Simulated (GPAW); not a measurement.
SiC (Moissanite 3C), 2 atoms in the cell. It takes space group F-43m (No. 216, cubic). The conventional cell has a = 4.358 Å, b = 4.358 Å, c = 4.358 Å, α = 90.00°, β = 90.00°, γ = 90.00°. Si (site symmetry -43m) is surrounded by 4 C at 1.89 Å. C (site symmetry -43m) has 4 Si at 1.89 Å as nearest neighbours. 

| Quantity | Value |
| --- | --- |
| Program | GPAW 26.7.0 |
| Task | relaxation of cell and atoms |
| Functional | BLYP |
| Dispersion | D3(BJ) |
| Potentials or basis | PAW data sets generated in the run's folder for this functional |
| Cutoff | 800 eV |
| Basis | pw |
| k mesh | 10 × 10 × 10 |
| Occupations | fermi-dirac, width 0.05 eV |
| Spin | no spin polarisation |
| Target pressure | -1 GPa |
| Eigensolver | davidson |
| Maxiter | 150 |
| Optimizer | LBFGS |
| Fmax | 0.02 eV/Å |
| Max steps | 100 |
| Target pressure | -1 GPa |
| Convergence | density=1e-05 forces=0.0001 |

Potentials or basis: PAW data sets generated in the run's folder for this functional, pw.

Command:

```bash
$ gpaw-setup -f BLYP C Si
$ OMP_NUM_THREADS=1 python run.py
```

Hardware: 1 thread of Intel(R) Xeon(R) Platinum 8488C (Sapphire Rapids), with other jobs on the host.

Problem. Estimate the wall time of this run.

Solution. Run time: 11 s on 1 thread of Intel(R) Xeon(R) Platinum 8488C (Sapphire Rapids), on a shared host, peak memory 0.15 GiB. Counts: scf iterations 11, plane waves 1090, bands 11, k points 47, ion steps 1.
